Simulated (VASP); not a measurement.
The system is InAs.

```
CELL_PARAMETERS angstrom
4.31140 0.00000 0.00000
-2.15570 3.73378 0.00000
0.00000 0.00000 7.08879
ATOMIC_POSITIONS crystal
In 0.33333 0.66667 0.00059
In 0.66667 0.33333 0.50059
As 0.33333 0.66667 0.37491
As 0.66667 0.33333 0.87491
```

Measurements of this composition are mostly on another form, of space group No. 216.

| Item | Value |
| --- | --- |
| Program | VASP 6.6.1 |
| Task | relaxation of cell and atoms |
| Functional | LDA |
| Potentials or basis | VASP PAW LDA potentials, release 64 (In_d, As) |
| Cutoff | 600 eV |
| k mesh | 7 × 7 × 4 |
| Occupations | fermi-dirac, width 0.05 eV |
| Spin | no spin polarisation |

At the start: pressure -2.1 GPa; volume 28.53 Å³/atom.

Problem. How do energy, volume and symmetry change on relaxing?

Solution. Over 3 steps the energy falls by 7.6 meV/atom and the volume is 27.43 Å³/atom (-3.8 %); space group P6_3mc (No. 186, to 0.05 Å).

The path:
| step | energy change (eV) | largest force (eV/Å) | pressure (GPa) | volume (Å³) |
| --- | --- | --- | --- | --- |
| 1 | 0.0000 | 0.0008 | -2.14 | 114.11 |
| 2 | -0.0247 | 0.0081 | 1.04 | 107.93 |
| 3 | -0.0304 | 0.0055 | 0.01 | 109.73 |

Final structure:
```xyz
4
Lattice="4.2562 0.0000 0.0000 -2.1281 3.6860 0.0000 0.0000 0.0000 6.9947" Properties=species:S:1:pos:R:3 pbc="T T T"
In    0.0000    2.4573    0.0041
In    2.1281    1.2287    3.5015
As    0.0000    2.4573    2.6224
As    2.1281    1.2287    6.1198
```

Run time: the LDA cell relaxation behind this (4 atoms in its input) needed 3.2 min (wall time) on one MPI rank of Intel Xeon Platinum 8488C (Sapphire Rapids). Launch command: `mpirun -np 1 vasp_std > vasp.out`. The host was shared with other jobs, which can slow a run.
